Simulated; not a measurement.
# How much do the gradients of CaF2 with Na replacing Ca depend on the method?

Cell: a supercell of CaF2 (fluorite type, Fm-3m) built from a measured structure from the Crystallography Open Database (COD), with the ions relaxed around the defect (PBE).

```
CELL_PARAMETERS angstrom
0.00000 5.46200 5.46200
5.46200 0.00000 5.46200
5.46200 5.46200 0.00000
ATOMIC_POSITIONS crystal
Na 0.00000 0.00000 0.00000
Ca 0.00000 0.00000 0.50000
Ca 0.00000 0.50000 0.00000
Ca 0.00000 0.50000 0.50000
Ca 0.50000 0.00000 0.00000
Ca 0.50000 0.00000 0.50000
Ca 0.50000 0.50000 0.00000
Ca 0.50000 0.50000 0.50000
F 0.12867 0.12867 0.12867
F 0.12867 0.12867 0.61400
F 0.12867 0.61400 0.12867
F 0.12813 0.62396 0.62396
F 0.61400 0.12867 0.12867
F 0.62396 0.12813 0.62396
F 0.62396 0.62396 0.12813
F 0.62396 0.62396 0.62396
F 0.37604 0.37604 0.37604
F 0.37604 0.37604 0.87187
F 0.37604 0.87187 0.37604
F 0.38600 0.87133 0.87133
F 0.87187 0.37604 0.37604
F 0.87133 0.38600 0.87133
F 0.87133 0.87133 0.38600
F 0.87133 0.87133 0.87133
```

Atom numbers follow the list; atoms alike are taken as one site, whose name carries the number of the first.

First run. The numbers come from a DFT calculation (PBE, plane waves and PAW, scalar-relativistic, collinear spin, 420 eV cutoff, Γ-centred 3×3×3 k-points, Fermi–Dirac smearing 0.01 eV). Start moments as typed (μB): 1 on each Na, none on the rest.

```
site  atom  V_zz (10²¹ V/m²)     η  m (μB)
  Na     1              0.00     –    0.00
 Ca2     2              0.63  0.23    0.00
  F9     9              1.24  0.00    0.07
 F12    12              0.75  0.00    0.04
```

Second run. The same atoms and settings, except that the functional is r2SCAN and the cutoff is 500 eV.

Q: Given the first result, estimate the second.

A: 

```json
{"site": "Na", "atom": "1", "V_zz": "0.00", "η": "–", "change of V_zz": "0.00", "m (μB)": "0.00"}
{"site": "Ca2", "atom": "2", "V_zz": "0.60", "η": "0.25", "change of V_zz": "-0.03", "m (μB)": "0.00"}
{"site": "F9", "atom": "9", "V_zz": "2.38", "η": "0.00", "change of V_zz": "+1.14", "m (μB)": "0.09"}
{"site": "F12", "atom": "12", "V_zz": "0.92", "η": "0.00", "change of V_zz": "+0.17", "m (μB)": "0.04"}
```

The largest change of V_zz is on F9, from 1.24 to 2.38. Other sites without a gradient aren't listed. The absolute magnetisation of the cell goes from 0.9 to 1.1 μB.

The defect repeats with the cell of 24 atoms, so it feels its images: sites between two images don't show the values beside a lone defect, and zeros or small values of η there can come from the images' arrangement. The relaxation keeps the site symmetry m-3m of the start, so the impurity can't leave its site; a distortion that would localise the partly filled state isn't explored. The defect cell has no gap above 0.1 eV on its mesh, so the values can hang on the smearing and the k-mesh. The run lost most of its start moments on Na; a state with other moments may lie lower.
For the second run: The program didn't check the stability of this electronic state in full, so a lower one may lie near.

Run times: of two timed runs behind this (inputs of 24 atoms), the shorter took 2 min of wall time and the longer 3.4 min, on one thread of Arm Neoverse V2. Launch command: `dft run input.yaml --threads 1 --pin off --max-ram 3072MiB --backend cpu --events-out ev --progress --plain --runs-dir out`. The hosts were shared, and the program was a development build.
